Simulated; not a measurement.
Crystal: NbRu.

```
CELL_PARAMETERS angstrom
3.18400 0.00000 0.00000
0.00000 3.18400 0.00000
0.00000 0.00000 3.18400
ATOMIC_POSITIONS crystal
Ru 0.50000 0.50000 0.50000
Nb 0.00000 0.00000 0.00000
```

- Program: an electronic-structure code
- Task: relaxation of cell and atoms
- Functional: HSE06
- Potentials or basis: built-in PAW
- Cutoff: 420 eV (not typed: the program's choice for these potentials)
- k mesh: 4 × 4 × 4
- Occupations: fermi-dirac, width 0.05 eV
- Spin: no spin polarisation

At the start: volume 16.14 Å³/atom.

Question: Where does the relaxation end?

Answer: It ends after 4 steps and the volume is 15.50 Å³/atom (-4.0 %); space group Pm-3m (No. 221, to 0.05 Å).

Step by step:
```
step  energy change (eV)  largest force (eV/Å)  volume (Å³)
   1              0.0000                0.0000        32.28
   2             -0.0396                0.0000        31.18
   3             -0.0405                0.0000        31.00
   4             -0.0400                0.0000        31.00
```

Final structure:
```
Ru Nb
1.0
     3.14132    0.00000    0.00000
     0.00000    3.14132    0.00000
     0.00000    0.00000    3.14132
Ru Nb
1 1
Direct
  0.50000 0.50000 0.50000
  0.00000 0.00000 0.00000
```

Caveat: the k mesh is coarse (spacing up to 0.49 Å⁻¹), so the values aren't converged, least of all with exact exchange; the plane-wave basis is chosen anew once the cell has moved, so the energies of steps on either side of that aren't comparable; the PAW data sets come from PBE, with cores solved anew for the run's functional, which leaves a small shift of forces and pressure.

Timing: the HSE06 cell relaxation behind this (2 atoms in its input) needed 56 s of wall time on one NVIDIA H100 GPU, with 2 threads of AMD EPYC 7R13 (Zen 3). The host was shared, and the program was a development build.
